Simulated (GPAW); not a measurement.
# ZnCdSeS (P3m1) in GPAW: reference runs

How does ZnCdSeS come out in PBE? The cell is run as given.

Program: GPAW 26.7.0. These are calculated values, not measurements. Logs are shortened: lines on timing, memory, paths and dates and some standing lists are left out, and cuts for length are marked. The log counts tension as positive stress, the text compression.

**1. The structure**

The structure is trigonal, space group P3m1 (No. 156). The conventional cell has a = 4.108 Å, b = 4.108 Å, c = 6.828 Å, α = 90.00°, β = 90.00°, γ = 120.00°. Cd (site symmetry 3m) has 1 S at 2.56 Å and 3 Se at 2.62 Å as nearest neighbours. Se (site symmetry 3m) has 1 Zn at 2.49 Å and 3 Cd at 2.62 Å as nearest neighbours. Zn (site symmetry 3m) has 3 S at 2.46 Å and 1 Se at 2.49 Å as nearest neighbours. Around S (site symmetry 3m) lie 3 Zn at 2.46 Å and 1 Cd at 2.56 Å.

The cell comes from a database or a generator and needn't be the stable form of this composition.

**2. Single point, PBE**

run.py

```python
from ase import Atoms
from ase.dft.bandgap import bandgap
from ase.io import write
from ase.units import Bohr, GPa
from gpaw import GPAW, PW
from gpaw.elf import elf_from_dft_calculation

atoms = Atoms(['Cd', 'Se', 'Zn', 'S'],
              cell=[[4.1075228786, 0.0, 0.0],
                    [-2.0537614393, 3.5572191595, 0.0],
                    [0.0, 0.0, 6.827649]],
              scaled_positions=[[0.0, 0.0, 0.51697],
                                [0.3333333333, 0.6666666667, 0.353565],
                                [0.3333333333, 0.6666666667, 0.989503],
                                [0.0, 0.0, 0.891962]],
              pbc=True)

calc = GPAW(mode=PW(600),
            xc='PBE',
            kpts={'size': (8, 8, 4), 'gamma': True},
            occupations={'name': 'fermi-dirac', 'width': 0.05},
            nbands=31,
            convergence={'density': 1e-05, 'energy': 1e-05},
            maxiter=150,
            txt='gpaw.txt')
atoms.calc = calc
energy = atoms.get_potential_energy()
forces = atoms.get_forces()
stress = atoms.get_stress()
calc.write('gs.gpw')
write('result.traj', atoms)
print(f'Energy: {energy:.6f} eV')
print('Forces (eV/A):')
print(forces.round(4))
print('Stress (GPa):', (stress / GPa).round(3))
print('Fermi level:', round(calc.get_fermi_level(), 4), 'eV')
print(f'Gap: {bandgap(calc)[0]:.4f} eV, direct: {bandgap(calc, direct=True)[0]:.4f} eV')

# fields on the real-space grid
write('density.cube', atoms, data=calc.get_pseudo_density() * Bohr**3)
write('potential.cube', atoms, data=calc.get_electrostatic_potential())
write('elf.cube', atoms, data=elf_from_dft_calculation(calc).data)
```

Potentials or basis: GPAW PAW data sets (gpaw-data 1.2.1), pw.

Started as:

```bash
> OMP_NUM_THREADS=1 python run.py
```

gpaw.txt:

```text
__  _  _
 | _ |_)|_||  |
 |__||  | ||/\| - 26.7.0

Input parameters:
  mode=PW(ecut=600.0),
  convergence={'density': 1e-05, 'energy': 1e-05},
  kpts=MonkhorstPack(size=(8, 8, 4), gamma=True),
  maxiter=150,
  nbands=31,
  occupations=Occupations(name='fermi-dirac', width=0.05),
  xc=XC(name='PBE')

Diagonalizing LCAO Hamiltonian
Converting LCAO to pw mode

         Zn

       S

       CdSe

Atoms  # Å, Bohr magnetons
|   | symbol |         x |        y |        z |    initial magnetic moments |
|---|--------|-----------|----------|----------|-----------------------------|
| 0 |     Cd |  0.000000 | 0.000000 | 3.529690 | ( 0.0000,  0.0000,  0.0000) |
| 1 |     Se | -0.000000 | 2.371479 | 2.414018 | ( 0.0000,  0.0000,  0.0000) |
| 2 |     Zn | -0.000000 | 2.371479 | 6.755979 | ( 0.0000,  0.0000,  0.0000) |
| 3 |      S |  0.000000 | 0.000000 | 6.090003 | ( 0.0000,  0.0000,  0.0000) |

Unit cell  # Å
| periodic |         x |        y |        z |  lengths |     angles |
|----------|-----------|----------|----------|----------|------------|
|      yes |  4.107523 | 0.000000 | 0.000000 | 4.107523 |  90.000000 |
|      yes | -2.053761 | 3.557219 | 0.000000 | 4.107523 |  90.000000 |
|      yes |  0.000000 | 0.000000 | 6.827649 | 6.827649 | 120.000000 |

Number of symmetries: 6
Symmetry operations  # r_c * U_cc + t_c -> r_c
|   | kind |            matrix            |
|---|------|------------------------------|
| 0 |  σ   |  1, 1, 0,  0,-1, 0,  0, 0, 1 |
| 1 |  E   |  1, 0, 0,  0, 1, 0,  0, 0, 1 |
| 2 |  C3  |  0, 1, 0, -1,-1, 0,  0, 0, 1 |
| 3 |  σ   |  0,-1, 0, -1, 0, 0,  0, 0, 1 |
| 4 |  σ   | -1, 0, 0,  1, 1, 0,  0, 0, 1 |
| 5 |  C3  | -1,-1, 0,  1, 0, 0,  0, 0, 1 |

BZ-sampling:
  Number of BZ points: 256
  Number of IBZ points: 35

  Monkhorst-Pack size: [8, 8, 4]
  Monkhorst-Pack shift: [0.0625, 0.0625, 0.125]

K-points  # in reciprocal-cell coordinates
|     |                                coordinates |     weight |
|-----|--------------------------------------------|------------|
|   0 | (  0.00000000,   0.00000000,   0.00000000) | 0.00390625 |
|   1 | (  0.00000000,   0.00000000,   0.25000000) | 0.00781250 |
|   2 | (  0.00000000,   0.00000000,   0.50000000) | 0.00390625 |
|   3 | (  0.12500000,   0.00000000,  -0.25000000) | 0.02343750 |
|   4 | (  0.12500000,   0.00000000,   0.00000000) | 0.02343750 |
|   5 | (  0.12500000,   0.00000000,   0.25000000) | 0.02343750 |
|   6 | (  0.12500000,   0.00000000,   0.50000000) | 0.02343750 |
|   7 | (  0.25000000,  -0.12500000,   0.00000000) | 0.02343750 |
|   8 | (  0.25000000,  -0.12500000,   0.25000000) | 0.04687500 |
|   9 | (  0.25000000,  -0.12500000,   0.50000000) | 0.02343750 |
| ... |                                            |            |
|  34 | (  0.50000000,   0.50000000,   0.50000000) | 0.01171875 |

Plane wave coefficients: 3369
Cutoff: 600.0 eV

Spin-components: 1 (collinear spins)
Bands:           31
Projectors:      22
Spin-degeneracy: 2
Datatype:        complex128

Parallelization:
  kpt:    1
  domain: 1
  band:   1

Density:
  Valence electrons: 36.0
  Components: 1
  Grid points: [24 24 40]
  Charge: 0.0  # |e|

Potential:
  Grid points: [24 24 40]

species:
  Cd:
    name:    Cadmium
    Z:       48.0
    valence: 12
    core:    36
    charge:  0.0  # [|e|]
    compensation charges:
      type: gauss
      rc: 0.38  # [Å]
      lmax: 2
    cutoffs:
      filter: 2.12  # [Å]
      core: 2.62  # [Å]
    projectors
    | kind |    occ | energy [eV] | rcut [Å] |
    |------|--------|-------------|----------|
    |   5s |  2.000 |      -5.655 |    1.191 |
    |   5p |  0.000 |      -1.186 |    1.228 |
    |   4d | 10.000 |     -11.739 |    1.164 |
    |    s |        |      21.556 |    1.191 |
    |    p |        |      26.026 |    1.228 |
    |    d |        |      15.473 |    1.164 |

    Using partial waves for Cd as LCAO basis

  Se:
    name:    Selenium
    Z:       34.0
    valence: 6
    core:    28
    charge:  0.0  # [|e|]
    compensation charges:
      type: gauss
      rc: 0.27  # [Å]
      lmax: 2
    cutoffs:
      filter: 1.77  # [Å]
      core: 2.67  # [Å]
    projectors
    | kind |    occ | energy [eV] | rcut [Å] |
    |------|--------|-------------|----------|
    |   4s |  2.000 |     -17.277 |    0.847 |
    |   4p |  4.000 |      -6.512 |    1.005 |
    |    s |        |       9.935 |    0.847 |
    |    p |        |      20.699 |    1.005 |
    |    d |        |       0.000 |    0.847 |

    Using partial waves for Se as LCAO basis

  Zn:
    name:    Zinc
    Z:       30.0
    valence: 12
    core:    18
    charge:  0.0  # [|e|]
    compensation charges:
      type: gauss
      rc: 0.37  # [Å]
      lmax: 2
    cutoffs:
      filter: 2.14  # [Å]
      core: 2.28  # [Å]
    projectors
    | kind |    occ | energy [eV] | rcut [Å] |
    |------|--------|-------------|----------|
    |   4s |  2.000 |      -5.977 |    1.286 |
    |   4p |  0.000 |      -1.117 |    1.270 |
    |   3d | 10.000 |     -10.142 |    1.180 |
    |    s |        |      21.234 |    1.286 |
    |    p |        |      26.095 |    1.270 |
    |    d |        |      17.070 |    1.180 |

    Using partial waves for Zn as LCAO basis

  S:
    name:    Sulfur
    Z:       16.0
    valence: 6
    core:    10
    charge:  0.0  # [|e|]
    compensation charges:
      type: gauss
      rc: 0.24  # [Å]
      lmax: 2
    cutoffs:
      filter: 1.77  # [Å]
      core: 1.66  # [Å]
    projectors
    | kind |    occ | energy [eV] | rcut [Å] |
    |------|--------|-------------|----------|
    |   3s |  2.000 |     -17.254 |    0.974 |
    |   3p |  4.000 |      -7.008 |    0.979 |
    |    s |        |       9.957 |    0.974 |
    |    p |        |      20.203 |    0.979 |
    |    d |        |       0.000 |    0.900 |

    Using partial waves for S as LCAO basis

Reference energy: -277995.597017  # eV

eigensolver:
  PPCG
  Converge bands: occupied
  niter=2

density mixing:
  MSR1-Mixer
  Pratt-step length: 0.05
  Maximum mixing coefficient: 0.75
  Old densities: 10
  SVD Regularization: 0.005
  Good broyden scale: 1.0
  Trust region scale: 1.0
  Backstep threshold: 4.0
  History deletion threshold: 6.0
  Fourier metric: weight=20.0, sigma=0.015

occupation numbers:
  Fermi-Dirac:
    width: 0.0500  # eV

poisson solver:
  ecut: 4800.0  # eV

xc functional:
  name: PBE with 2 nearest neighbor stencil

convergence criteria:
[... 6 lines left out ...]
|iter     | |      energy | eigst |  dens |
|---------|-|-------------|-------|-------|
|iter:   1| |  -13.077658 | -0.18 |       |
|iter:   2| |  -12.899760 | -1.93 | -1.17 |
|iter:   3| |  -12.299281 | -1.35 | -1.21 |
|iter:   4| |  -12.298406 | -2.72 | -1.78 |
|iter:   5| |  -12.299094 | -3.50 | -2.21 |
|iter:   6| |  -12.298571 | -4.02 | -2.74 |
|iter:   7| |  -12.298596 | -5.23 | -3.27 |
|iter:   8| |  -12.298607c| -6.04 | -3.62 |
|iter:   9| |  -12.298609c| -6.90 | -4.11 |
|iter:  10| |  -12.298609c| -8.04c| -4.84 |
|iter:  11| |  -12.298609c| -7.44c| -5.26c|

Converged in 11 steps
Energy contributions relative to reference atoms: (reference = -277995.597017)

Energy contributions:
  Kinetic:          27.010591
  Coulomb:         -24.368345
  Zero:              0.129630
  External:          0.000000
  Xc:              -15.070467
  Entropy:          -0.000035
  Spinorbit:         0.000000
  ----------------------------
  Free energy:     -12.298627
  Extrapolated:    -12.298609

dipole moment: (-15.676039, -21.744754, 16.510754)  # |e|*Ang

Fermi level: 3.902
Eigenvalues  # (at kpt = [0.000, 0.000, 0.000])
| band index |      eig [eV] | occ [0-2] |
|------------|---------------|-----------|
|          0 |        -9.299 |     2.000 |
|        ... |               |           |
|         10 |        -2.734 |     2.000 |
|         11 |        -2.734 |     2.000 |
|         12 |        -1.357 |     2.000 |
|         13 |         2.194 |     2.000 |
|         14 |         2.194 |     2.000 |
|         15 |         3.025 |     2.000 |
[... 8 lines left out ...]
|         24 |        10.776 |     0.000 |
|         25 |        11.408 |     0.000 |
|        ... |               |           |
|         30 |        14.902 |     0.000 |

Gap: 0.575 eV
Transition (v -> c):
  (s=0, k=0, n=17, [0.00, 0.00, 0.00]) -> (s=0, k=0, n=18, [0.00, 0.00, 0.00])
No difference between direct/indirect transitions

Forces  # eV/Ang
|        x |        y |        z |
|----------|----------|----------|
|  0.00000 |  0.00000 | -0.00849 |  # Cd   0
| -0.00000 | -0.00000 |  0.01169 |  # Se   1
|  0.00000 |  0.00000 |  0.03637 |  # Zn   2
|  0.00000 | -0.00000 | -0.03971 |  # S    3

Stress tensor  # eV/Ang^3
|         x |         y |         z |
|-----------|-----------|-----------|
|  0.003930 | -0.000000 |  0.000000 |
| -0.000000 |  0.003930 | -0.000000 |
|  0.000000 |  0.000000 |  0.003308 |

# Writing to gs.gpw (mode='')
```

It took 69 s on 1 thread of Arm Neoverse V2, shared host; peak memory 0.26 GiB.

What came out:

```
Free energy            : -12.2986 eV
Pressure               : -0.6 GPa
Largest force          : 0.040 eV/Å
Band gap on the k mesh : 0.57 eV, direct
```

Forces on the atoms (eV/Å):
```
Cd   0.000  0.000 -0.008
Se   0.000  0.000  0.012
Zn   0.000  0.000  0.036
S    0.000  0.000 -0.040
```

As with any semilocal functional, this PBE gap is likely too small.
